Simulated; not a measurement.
GaSb, 2 atoms in the cell. The typed cell holds 2 atoms: a = 4.305 Å, b = 4.368 Å, c = 4.266 Å, α = 60.08°, β = 60.12°, γ = 61.07°.  The cell isn't the ideal one: cell strained at random at fixed volume.

| Item | Value |
| --- | --- |
| Program | unnamed code |
| Task | relaxation of cell and atoms |
| Functional | PBEsol |
| Potentials or basis | built-in PAW |
| Cutoff | 420 eV |
| Density cutoff | 1680 eV |
| k mesh | 6 × 6 × 6 |
| Occupations | tetrahedron |
| Spin | spin-orbit coupling, no magnetisation |
| Driver | chain |

Potentials or basis: built-in PAW.

Command:

```sh
$ python run.py
```

Hardware: 2 threads of Arm Neoverse V1 (shared host).

Q: Estimate the wall time of this run.

A: Run time: 2.3 min on 2 threads of Arm Neoverse V1 (shared host), peak memory 0.86 GiB. Counts: scf iterations 38, plane waves 1139, k points 112, bands 36, ion steps 5, engine runs 1.
